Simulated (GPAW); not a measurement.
# GaN (F-43m) in GPAW: further runs

One crystal, GaN, is run at these levels: PBE, SOGGA, TPSS; tasks: equation of state, band structure.

Everything below comes from runs of GPAW 26.7.0. Logs are shortened: lines on timing, memory, paths and dates and some standing lists are left out, and cuts for length are marked. The log counts tension as positive stress, the text compression.

**The experiment to reproduce.**

A printed reference work, textbook reports, for a bulk crystal of GaN at 0 K: band gap 3.299 eV (direct).

The runs below are set against these values where they give the same quantity.

## (1) The crystal as given

Symmetry: F-43m, No. 216, cubic system. Conventional cell: a = 4.507 Å, b = 4.507 Å, c = 4.507 Å, α = 90.00°, β = 90.00°, γ = 90.00°. Around Ga (site symmetry -43m) lie 4 N at 1.95 Å. N (site symmetry -43m) has 4 Ga at 1.95 Å as nearest neighbours.

The cell is a database's computed one.

## (2) Equation of state, PBE

Input file run.py:

```python
from ase import Atoms
from ase.eos import EquationOfState
from ase.io import Trajectory
from ase.units import GPa
from gpaw import GPAW

atoms = Atoms(['Ga', 'N'],
              cell=[[0.0, 2.2535006075, 2.2535006075],
                    [2.2535006075, 0.0, 2.2535006075],
                    [2.2535006075, 2.2535006075, 0.0]],
              scaled_positions=[[0.0, 0.0, 0.0],
                                [0.25, 0.25, 0.25]],
              pbc=True)

traj = Trajectory('eos.traj', 'w')
volumes, energies = [], []
for x in [0.94, 0.96, 0.98, 1.0, 1.02, 1.04, 1.06]:
    a = atoms.copy()
    a.set_cell(atoms.cell * x**(1 / 3), scale_atoms=True)
    calc = GPAW(mode='lcao',
                h=0.18,
                basis='sz(dzp)',
                xc='PBE',
                kpts={'size': (10, 10, 10), 'gamma': True},
                occupations={'name': 'fermi-dirac', 'width': 0.05},
                convergence={'density': 1e-05, 'energy': 1e-05},
                maxiter=150,
                txt=f'eos-{x:.2f}.txt')
    a.calc = calc
    energies.append(a.get_potential_energy(force_consistent=True))
    volumes.append(a.get_volume())
    calc.write(f'eos-{x:.2f}.gpw')
    traj.write(a)
    print(f'{x:.2f} {volumes[-1]:10.4f} A^3 {energies[-1]:14.6f} eV', flush=True)

v0, e0, B = EquationOfState(volumes, energies, eos='birchmurnaghan').fit()
print(f'V0 = {v0:.4f} A^3, E0 = {e0:.6f} eV, B0 = {B / GPa:.2f} GPa')
```

Potentials or basis: GPAW PAW data sets (gpaw-data 1.2.1), lcao:sz(dzp).

Launch:

```
$ OMP_NUM_THREADS=1 python run.py
```

What it wrote:

```text
__  _  _
 | _ |_)|_||  |
 |__||  | ||/\| - 26.7.0

Input parameters:
  mode=LCAO(),
  basis={'default': 'sz(dzp)'},
  convergence={'density': 1e-05, 'energy': 1e-05},
  h=0.18,
  kpts=MonkhorstPack(size=(10, 10, 10), gamma=True),
  maxiter=150,
  occupations=Occupations(name='fermi-dirac', width=0.05),
  xc=XC(name='PBE')

           N
       Ga

Atoms  # Å, Bohr magnetons
|   | symbol |        x |        y |        z |    initial magnetic moments |
|---|--------|----------|----------|----------|-----------------------------|
| 0 |     Ga | 0.000000 | 0.000000 | 0.000000 | ( 0.0000,  0.0000,  0.0000) |
| 1 |      N | 1.103749 | 1.103749 | 1.103749 | ( 0.0000,  0.0000,  0.0000) |

Unit cell  # Å
| periodic |        x |        y |        z |  lengths |    angles |
|----------|----------|----------|----------|----------|-----------|
|      yes | 0.000000 | 2.207498 | 2.207498 | 3.121873 | 60.000000 |
|      yes | 2.207498 | 0.000000 | 2.207498 | 3.121873 | 60.000000 |
|      yes | 2.207498 | 2.207498 | 0.000000 | 3.121873 | 60.000000 |

Number of symmetries: 24
Symmetry operations  # r_c * U_cc + t_c -> r_c
|    | kind |            matrix            |
|----|------|------------------------------|
|  0 |  E   |  1, 0, 0,  0, 1, 0,  0, 0, 1 |
|  1 |  σ   |  1, 0, 0,  0, 0, 1,  0, 1, 0 |
|  2 |  σ   |  1, 0,-1,  0, 1,-1,  0, 0,-1 |
|  3 |  C3  |  1, 0,-1,  0, 0,-1,  0, 1,-1 |
|  4 |  C3  |  1,-1, 0,  0,-1, 1,  0,-1, 0 |
|  5 |  σ   |  1,-1, 0,  0,-1, 0,  0,-1, 1 |
|  6 |  σ   |  0, 1, 0,  1, 0, 0,  0, 0, 1 |
|  7 |  C3  |  0, 1, 0,  0, 0, 1,  1, 0, 0 |
|  8 |  C2  |  0, 1,-1,  1, 0,-1,  0, 0,-1 |
|  9 |  S4  |  0, 1,-1,  0, 0,-1,  1, 0,-1 |
| 10 |  C3  |  0, 0, 1,  1, 0, 0,  0, 1, 0 |
| 11 |  σ   |  0, 0, 1,  0, 1, 0,  1, 0, 0 |
| 12 |  S4  |  0, 0,-1,  1, 0,-1,  0, 1,-1 |
| 13 |  C3  |  0, 0,-1,  0, 1,-1,  1, 0,-1 |
| 14 |  S4  |  0,-1, 1,  1,-1, 0,  0,-1, 0 |
| 15 |  C2  |  0,-1, 1,  0,-1, 0,  1,-1, 0 |
| 16 |  C3  |  0,-1, 0,  1,-1, 0,  0,-1, 1 |
| 17 |  S4  |  0,-1, 0,  0,-1, 1,  1,-1, 0 |
| 18 |  S4  | -1, 1, 0, -1, 0, 1, -1, 0, 0 |
| 19 |  C3  | -1, 1, 0, -1, 0, 0, -1, 0, 1 |
| 20 |  C3  | -1, 0, 1, -1, 1, 0, -1, 0, 0 |
| 21 |  S4  | -1, 0, 1, -1, 0, 0, -1, 1, 0 |
| 22 |  σ   | -1, 0, 0, -1, 1, 0, -1, 0, 1 |
| 23 |  C2  | -1, 0, 0, -1, 0, 1, -1, 1, 0 |

BZ-sampling:
  Number of BZ points: 1000
  Number of IBZ points: 47

  Monkhorst-Pack size: [10, 10, 10]
  Monkhorst-Pack shift: [0.05, 0.05, 0.05]

K-points  # in reciprocal-cell coordinates
|     |                                coordinates |     weight |
|-----|--------------------------------------------|------------|
|   0 | (  0.00000000,   0.00000000,   0.00000000) | 0.00100000 |
|   1 | (  0.10000000,   0.10000000,   0.00000000) | 0.00600000 |
|   2 | (  0.10000000,   0.10000000,   0.10000000) | 0.00800000 |
|   3 | (  0.20000000,   0.10000000,   0.10000000) | 0.01200000 |
|   4 | (  0.20000000,   0.20000000,   0.00000000) | 0.00600000 |
|   5 | (  0.20000000,   0.20000000,   0.10000000) | 0.02400000 |
|   6 | (  0.20000000,   0.20000000,   0.20000000) | 0.00800000 |
|   7 | (  0.30000000,   0.20000000,   0.10000000) | 0.02400000 |
|   8 | (  0.30000000,   0.20000000,   0.20000000) | 0.02400000 |
|   9 | (  0.30000000,   0.30000000,   0.00000000) | 0.00600000 |
| ... |                                            |            |
|  46 | (  0.50000000,   0.50000000,   0.50000000) | 0.00400000 |

basis functions: 8
Spin-components: 1 (collinear spins)
Bands:           8
Projectors:      10
Spin-degeneracy: 2
Datatype:        <class 'complex'>

Parallelization:
  kpt:    1
  domain: 1
  band:   1

Density:
  Valence electrons: 8.0
  Components: 1
  Grid points: [16 16 16]
  Charge: 0.0  # |e|

Potential:
  Grid points: [16 16 16]

species:
  Ga:
    name:    Gallium
    Z:       31.0
    valence: 3
    core:    28
    charge:  0.0  # [|e|]
    compensation charges:
      type: gauss
      rc: 0.37  # [Å]
      lmax: 2
    cutoffs:
      filter: 2.06  # [Å]
      core: 4.17  # [Å]
    projectors
    | kind |    occ | energy [eV] | rcut [Å] |
    |------|--------|-------------|----------|
    |   4s |  2.000 |      -8.945 |    1.164 |
    |   4p |  1.000 |      -2.580 |    1.164 |
    |    s |        |      18.266 |    1.164 |
    |    p |        |      24.631 |    1.164 |
    |    d |        |       0.000 |    1.164 |

    LCAO basis set for Ga:
      Name: sz(dzp)
      File: <dir>
      Number of radial functions: 2
      Number of spherical harmonics: 4
        l=0, rc=7.2656 Bohr: 4s-sz confined orbital
        l=1, rc=10.3438 Bohr: 4p-sz confined orbital
      Number of RI-basis functions 0
[... 74 lines left out ...]
|      yes | 2.207498 | 0.000000 | 2.207498 | 3.121873 | 60.000000 |
|      yes | 2.207498 | 2.207498 | 0.000000 | 3.121873 | 60.000000 |

Number of symmetries: 24
Symmetry operations  # r_c * U_cc + t_c -> r_c
|    | kind |            matrix            |
|----|------|------------------------------|
|  0 |  E   |  1, 0, 0,  0, 1, 0,  0, 0, 1 |
|  1 |  σ   |  1, 0, 0,  0, 0, 1,  0, 1, 0 |
|  2 |  σ   |  1, 0,-1,  0, 1,-1,  0, 0,-1 |
|  3 |  C3  |  1, 0,-1,  0, 0,-1,  0, 1,-1 |
|  4 |  C3  |  1,-1, 0,  0,-1, 1,  0,-1, 0 |
|  5 |  σ   |  1,-1, 0,  0,-1, 0,  0,-1, 1 |
|  6 |  σ   |  0, 1, 0,  1, 0, 0,  0, 0, 1 |
|  7 |  C3  |  0, 1, 0,  0, 0, 1,  1, 0, 0 |
|  8 |  C2  |  0, 1,-1,  1, 0,-1,  0, 0,-1 |
|  9 |  S4  |  0, 1,-1,  0, 0,-1,  1, 0,-1 |
| 10 |  C3  |  0, 0, 1,  1, 0, 0,  0, 1, 0 |
| 11 |  σ   |  0, 0, 1,  0, 1, 0,  1, 0, 0 |
| 12 |  S4  |  0, 0,-1,  1, 0,-1,  0, 1,-1 |
| 13 |  C3  |  0, 0,-1,  0, 1,-1,  1, 0,-1 |
| 14 |  S4  |  0,-1, 1,  1,-1, 0,  0,-1, 0 |
| 15 |  C2  |  0,-1, 1,  0,-1, 0,  1,-1, 0 |
| 16 |  C3  |  0,-1, 0,  1,-1, 0,  0,-1, 1 |
| 17 |  S4  |  0,-1, 0,  0,-1, 1,  1,-1, 0 |
| 18 |  S4  | -1, 1, 0, -1, 0, 1, -1, 0, 0 |
| 19 |  C3  | -1, 1, 0, -1, 0, 0, -1, 0, 1 |
| 20 |  C3  | -1, 0, 1, -1, 1, 0, -1, 0, 0 |
| 21 |  S4  | -1, 0, 1, -1, 0, 0, -1, 1, 0 |
| 22 |  σ   | -1, 0, 0, -1, 1, 0, -1, 0, 1 |
| 23 |  C2  | -1, 0, 0, -1, 0, 1, -1, 1, 0 |

BZ-sampling:
  Number of BZ points: 1000
  Number of IBZ points: 47

  Monkhorst-Pack size: [10, 10, 10]
  Monkhorst-Pack shift: [0.05, 0.05, 0.05]

K-points  # in reciprocal-cell coordinates
|     |                                coordinates |     weight |
|-----|--------------------------------------------|------------|
|   0 | (  0.00000000,   0.00000000,   0.00000000) | 0.00100000 |
|   1 | (  0.10000000,   0.10000000,   0.00000000) | 0.00600000 |
|   2 | (  0.10000000,   0.10000000,   0.10000000) | 0.00800000 |
|   3 | (  0.20000000,   0.10000000,   0.10000000) | 0.01200000 |
|   4 | (  0.20000000,   0.20000000,   0.00000000) | 0.00600000 |
|   5 | (  0.20000000,   0.20000000,   0.10000000) | 0.02400000 |
|   6 | (  0.20000000,   0.20000000,   0.20000000) | 0.00800000 |
|   7 | (  0.30000000,   0.20000000,   0.10000000) | 0.02400000 |
|   8 | (  0.30000000,   0.20000000,   0.20000000) | 0.02400000 |
|   9 | (  0.30000000,   0.30000000,   0.00000000) | 0.00600000 |
| ... |                                            |            |
|  46 | (  0.50000000,   0.50000000,   0.50000000) | 0.00400000 |

basis functions: 8
Spin-components: 1 (collinear spins)
Bands:           8
Projectors:      10
Spin-degeneracy: 2
Datatype:        <class 'complex'>

Parallelization:
  kpt:    1
  domain: 1
  band:   1

Density:
  Valence electrons: 8.0
  Components: 1
  Grid points: [16 16 16]
  Charge: 0.0  # |e|

Potential:
  Grid points: [16 16 16]

species:
  Ga:
    name:    Gallium
    Z:       31.0
    valence: 3
    core:    28
    charge:  0.0  # [|e|]
    compensation charges:
      type: gauss
      rc: 0.37  # [Å]
      lmax: 2
    cutoffs:
      filter: 2.06  # [Å]
      core: 4.17  # [Å]
    projectors
    | kind |    occ | energy [eV] | rcut [Å] |
    |------|--------|-------------|----------|
    |   4s |  2.000 |      -8.945 |    1.164 |
    |   4p |  1.000 |      -2.580 |    1.164 |
    |    s |        |      18.266 |    1.164 |
    |    p |        |      24.631 |    1.164 |
    |    d |        |       0.000 |    1.164 |

    LCAO basis set for Ga:
      Name: sz(dzp)
      File: <dir>
      Number of radial functions: 2
      Number of spherical harmonics: 4
        l=0, rc=7.2656 Bohr: 4s-sz confined orbital
        l=1, rc=10.3438 Bohr: 4p-sz confined orbital
      Number of RI-basis functions 0

  N:
    name:    Nitrogen
    Z:       7.0
    valence: 5
    core:    2
    charge:  0.0  # [|e|]
    compensation charges:
      type: gauss
      rc: 0.18  # [Å]
      lmax: 2
    cutoffs:
      filter: 1.11  # [Å]
      core: 0.96  # [Å]
    projectors
    | kind |    occ | energy [eV] | rcut [Å] |
    |------|--------|-------------|----------|
    |   2s |  2.000 |     -18.583 |    0.603 |
    |   2p |  3.000 |      -7.089 |    0.529 |
    |    s |        |       8.629 |    0.603 |
    |    p |        |      20.123 |    0.529 |
    |    d |        |       0.000 |    0.577 |

    LCAO basis set for N:
      Name: sz(dzp)
      File: <dir>
      Number of radial functions: 2
      Number of spherical harmonics: 4
        l=0, rc=4.8594 Bohr: 2s-sz confined orbital
        l=1, rc=6.0625 Bohr: 2p-sz confined orbital
      Number of RI-basis functions 0

Reference energy: -54366.393033  # eV

eigensolver:
  <gpaw.new.lcao.eigensolver.LCAOEigensolver object>
density mixing:
  MSR1-Mixer
  Pratt-step length: 0.05
  Maximum mixing coefficient: 0.75
  Old densities: 10
  SVD Regularization: 0.005
  Good broyden scale: 1.0
  Trust region scale: 1.0
  Backstep threshold: 4.0
  History deletion threshold: 6.0
  Fourier metric: weight=20.0, sigma=0.015

occupation numbers:
  Fermi-Dirac:
    width: 0.0500  # eV

FastPoissonSolver using
    Stencil: 12*3+1=37 point O(h^6) finite-difference Laplacian
    FFT axes: [np.int64(0), np.int64(1), np.int64(2)]
    FST axes: []

xc functional:
  name: PBE with 2 nearest neighbor stencil
interpolation: tri-quintic # 5. degree polynomial

convergence criteria:
- Maximum integral of absolute [dens]ity change: 1e-05 electrons / valence electron
- Maximum [total energy] change in last 3 cyles: 1e-05 eV / valence electron
- Maximum integral of absolute [eigenst]ate change: 4e-08 eV^2 / valence electron
maximum number of iterations: 150

SCF iterations
|iter     | |      energy | eigst |  dens |
|---------|-|-------------|-------|-------|
|iter:   1| |  -12.048824 |      c|       |
|iter:   2| |  -11.740741 |      c| -0.65 |
|iter:   3| |  -10.747481 |      c| -0.70 |
|iter:   4| |  -10.743358 |      c| -1.49 |
|iter:   5| |  -10.742404 |      c| -1.78 |
|iter:   6| |  -10.742406 |      c| -3.79 |
|iter:   7| |  -10.742408c|      c| -4.21 |
|iter:   8| |  -10.742408c|      c| -6.26c|

Converged in 8 steps
Energy contributions relative to reference atoms: (reference = -54366.393033)

Energy contributions:
  Kinetic:          66.145652
  Coulomb:         -57.906480
  Zero:              0.500429
  External:          0.000000
  Xc:              -19.482009
  Entropy:          -0.000000
  Spinorbit:         0.000000
  ----------------------------
  Free energy:     -10.742408
  Extrapolated:    -10.742408

dipole moment: (-12.340503, -12.340503, -12.340503)  # |e|*Ang

Fermi level: 8.752
Eigenvalues  # (at kpt = [0.000, 0.000, 0.000])
| band index |      eig [eV] | occ [0-2] |
|------------|---------------|-----------|
|          0 |        -9.228 |     2.000 |
|          1 |         7.404 |     2.000 |
|          2 |         7.404 |     2.000 |
|          3 |         7.419 |     2.000 |
|          4 |         9.908 |     0.000 |
|          5 |        19.011 |     0.000 |
|          6 |        19.011 |     0.000 |
|          7 |        19.013 |     0.000 |

Gap: 2.490 eV
Transition (v -> c):
  (s=0, k=0, n=3, [0.00, 0.00, 0.00]) -> (s=0, k=0, n=4, [0.00, 0.00, 0.00])
No difference between direct/indirect transitions
# Writing to eos-0.94.gpw (mode='')
```

Run time: 2.4 min. Hardware: 1 thread of Arm Neoverse V1, shared host; peak memory 0.2 GiB.

These settings aren't checked as converged: the numbers below hold their error.

Results:

```
Equilibrium volume : 12.41 Å³/atom (rough: see the caveat)
Bulk modulus       : 212 GPa (rough)
```

Caveat: the data sets keep Ga 3d, Li 1s and Be 1s frozen, and some such compounds lay over 1.5 % in volume off other programs; the minimum lies near or beyond the end of the volumes run; the basis of atomic orbitals isn't converged, which shifts pressures, moduli and gaps.

[end of part 1 of 2]
